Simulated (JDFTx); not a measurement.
TiCo:

```xyz
2
Lattice="2.9861 0.0000 0.0000 0.0000 2.9861 0.0000 0.0000 0.0000 2.9861" Properties=species:S:1:pos:R:3 pbc="T T T"
Co    1.4931    1.4931    1.4931
Ti    0.0000    0.0000    0.0000
```

The cell comes from a database or a generator and needn't be the stable form of this composition.

Base run:

- Program: JDFTx 1.7.0 (patched build)
- Functional: PBE
- Potentials or basis: PseudoDojo-SR-PBE-0.5-standard with smoothed tails
- Cutoff: 1306 eV
- Density cutoff: 10449 eV
- k mesh: 9 × 9 × 9
- Occupations: fermi-dirac, width 0.05 eV
- Spin: collinear spin, ferromagnetic start
- Starting moments: [2.0, 1.0] μB
- Hubbard terms: Co d U = 6 eV, Ti d U = 6 eV

Its results: band gap on the k mesh none (metal or under the smearing width); pressure 39.0 GPa; net moment -0.62 μB per cell; site moments Co +1.98; Ti -2.42 μB.

Problem. The run is repeated on the same cell with these changes: hubbard terms from Co d U = 6 eV, Ti d U = 6 eV to Co d U = 8 eV, Ti d U = 8 eV. What comes out?

Solution. Band gap on the k mesh none (metal or under the smearing width); pressure 84.0 GPa; net moment 4.62 μB per cell; site moments Co +1.88; Ti +2.63 μB.

Caveats: the pressure on the cell as given is tens of GPa; the U is typed as a test and isn't derived for this compound.

Cost: of two timed runs behind this (PBE+U single point; inputs of 2 atoms), the shorter needed 2.6 min of wall time and the longer 3 min, on one thread of Intel Xeon 6975P-C (Granite Rapids). Launch command: `jdftx -c 1 -i TiCo.in -o TiCo.out`. The hosts were shared with other jobs.
